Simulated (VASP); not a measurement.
NbH2:

```
Nb H
1.0
     0.00000    2.27993    2.27993
     2.27993    0.00000    2.27993
     2.27993    2.27993    0.00000
Nb H
1 2
Direct
  0.00000 0.00000 0.00000
  0.25000 0.25000 0.25000
  0.75000 0.75000 0.75000
```

* Program: VASP 6.6.1
* Task: relaxation of cell and atoms
* Functional: PBE
* Dispersion: D3(BJ)
* Potentials or basis: VASP PAW PBE potentials, release 64 (Nb_sv, H)
* Cutoff: 600 eV
* k mesh: 16 × 16 × 16
* Occupations: gaussian, width 0.1 eV
* Spin: no spin polarisation

At the start: pressure -6.8 GPa; volume 7.90 Å³/atom.

Question: How do energy, volume and symmetry change on relaxing?

Answer: Over 3 steps the energy falls by 6.5 meV/atom and the volume is 7.61 Å³/atom (-3.7 %); space group Fm-3m (No. 225, to 0.05 Å).

The path:
```tsv
step	energy change (eV)	largest force (eV/Å)	pressure (GPa)	volume (Å³)
1	0.0000	0.0000	-6.82	23.70
2	-0.0177	0.0000	2.16	22.57
3	-0.0194	0.0000	-0.10	22.82
```

Final structure:
```
Nb H
1.0
     0.00000    2.25118    2.25118
     2.25118    0.00000    2.25118
     2.25118    2.25118    0.00000
Nb H
1 2
Direct
  0.00000 0.00000 0.00000
  0.25000 0.25000 0.25000
  0.75000 0.75000 0.75000
```

Caveat: pairwise dispersion overbinds metals, which lowers pressure and volume.

The PBE+D3(BJ) cell relaxation behind this (3 atoms in its input) took 2 min (wall time) on one MPI rank of Intel Xeon 6975P-C (Granite Rapids). Launch command: `mpirun -np 1 vasp_std > vasp.out`. The host was shared with other jobs, which can slow a run.
